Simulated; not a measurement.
Choice of functional: ThAs

```yaml
crystal:
  lattice:
    - [0.00000, 2.98600, 2.98600]
    - [2.98600, 0.00000, 2.98600]
    - [2.98600, 2.98600, 0.00000]
  atoms:
    - { symbol: Th, position: [0.00000, 0.00000, 0.00000] }
    - { symbol: As, position: [0.50000, 0.50000, 0.50000] }
```

Atoms are numbered in the order listed.

The cell is COD entry 9008741, as deposited and not checked against the literature; nothing was relaxed.

No spin–orbit coupling, which matters for the heavy atoms here.

One fixed cell is solved with several functionals by frozen-core PAW, scalar-relativistically. A positive pressure means that the functional wants a larger cell.

The PAW files were made with PBE; their cores are remade for each functional.

The runs use a Γ-centred 10×10×10 k mesh, Fermi–Dirac smearing of 0.08 eV, cutoff 420 eV, no spin polarisation.

Cutoffs: PBE 420 eV, LDA 420 eV, PBEsol 420 eV, r²SCAN 500 eV.

```json
{"setting": "PBE", "P (GPa)": "2.05", "lowest level at Γ above −25 eV, from the valence-band top or, without a gap, the Fermi level (eV)": "-17.58"}
{"setting": "LDA", "P (GPa)": "-3.18", "lowest level at Γ above −25 eV, from the valence-band top or, without a gap, the Fermi level (eV)": "-17.58"}
{"setting": "PBEsol", "P (GPa)": "-1.42", "lowest level at Γ above −25 eV, from the valence-band top or, without a gap, the Fermi level (eV)": "-17.54"}
{"setting": "r²SCAN", "P (GPa)": "2.23", "lowest level at Γ above −25 eV, from the valence-band top or, without a gap, the Fermi level (eV)": "-18.49"}
```

Timing: 4 timed runs behind this (inputs of 2 atoms) took 5 to 22 s of wall time each, on one thread (processor not recorded). The program was a development build.
